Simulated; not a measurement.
Method: DFT PBE, scalar-relativistic, plane waves, PAW. Settings: cutoff 420 eV, Γ-centred meshes spaced at most about 0.3 Å⁻¹, and about 0.25 Å⁻¹ or finer for metals (2π included), Gaussian smearing. Spin is collinear in cells that carry moments; the others ran without spin or lost their moments.

All energies are static (0 K, no zero-point motion).

Two forms of FeSi were relaxed alike.

A. (no moments)

```
CELL_PARAMETERS angstrom
1.32175 0.76311 3.67601
-1.32175 0.76311 3.67601
0.00000 -1.52622 3.67601
ATOMIC_POSITIONS crystal
Fe 0.00000 0.00000 0.00000
Si 0.50000 0.50000 0.50000
```

B. (parallel moments up to 0.8 μB)

```
CELL_PARAMETERS angstrom
2.73591 0.00000 0.00000
-1.36796 2.36937 0.00000
0.00000 0.00000 3.50498
ATOMIC_POSITIONS crystal
Si 0.00000 0.00000 0.00000
Fe 0.66667 0.33333 0.50000
```

Question: Which would you expect to be lower, and how large is the difference?

Answer: B is lower, by 88 meV/atom. A has the CuPt (L1_1) type, space group R-3m (No. 166), 11.1 Å³/atom and no gap on its mesh; B has the tungsten carbide type, space group P-6m2 (No. 187), 11.4 Å³/atom and no gap. Their magnetic states differ too, which can make part of the margin. In A, around Fe lie 6 Si at 2.39 Å and 6 Fe at 2.64 Å; Si has 6 Fe at 2.39 Å and 6 Si at 2.64 Å. In B, Si has 6 Fe at 2.36 Å and 6 Si at 2.74 Å; Fe has 6 Si at 2.36 Å and 6 Fe at 2.74 Å. Both come from invented guesses. The lowest form computed isn't among them: it has the FeSi (B20) type, space group P2_13 (No. 198), 11.0 Å³/atom, is reached from a measured cell (COD) and lies 182 meV/atom below the best shown.

Another magnetic order may lie lower. Cells relaxed within their symmetry can be saddle points. Some candidate types were left out of the draw beforehand, so a known form may be missing.
